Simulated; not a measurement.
Cell and atoms are relaxed with the symmetry kept. Start:

```cif
data_structure
_symmetry_space_group_name_H-M 'P6_3/mmc'
_symmetry_Int_Tables_number 194
_cell_length_a 5.4760
_cell_length_b 5.4760
_cell_length_c 6.5400
_cell_angle_alpha 90.000
_cell_angle_beta 90.000
_cell_angle_gamma 120.000
_cell_volume 169.84
loop_
_atom_site_label
_atom_site_type_symbol
_atom_site_symmetry_multiplicity
_atom_site_Wyckoff_symbol
_atom_site_fract_x
_atom_site_fract_y
_atom_site_fract_z
_atom_site_occupancy
In1 In 2 a 0.00000 0.00000 0.00000 1
In2 In 2 d 0.33333 0.66667 0.75000 1
Bi1 Bi 2 c 0.33333 0.66667 0.25000 1
```

The calculation used an electronic-structure code, DFT PBE, scalar-relativistic, plane waves, PAW.

Cutoff 420 eV; k points 9×9×6 on the computed 6-atom cell (Γ-centred); Gaussian smearing, width 0.10 eV; no spin polarisation.

Question: What does it relax to?

Answer: The volume increases by 1.52 Å³/atom to 29.83 Å³/atom, and the energy falls by 9.8 meV/atom. Final structure:
```
In Bi
1.0
     5.53590    0.00000    0.00000
    -2.76795    4.79423    0.00000
     0.00000    0.00000    6.74315
In Bi
4 2
Direct
  0.00000 0.00000 0.00000
  0.00000 0.00000 0.50000
  0.33333 0.66667 0.75000
  0.66667 0.33333 0.25000
  0.33333 0.66667 0.25000
  0.66667 0.33333 0.75000
```

Spin–orbit coupling is left out, which can shift energies with elements as heavy as these.

Cost: 1 run of about 2.4 core-minutes, on Arm Neoverse V2 (shared hosts).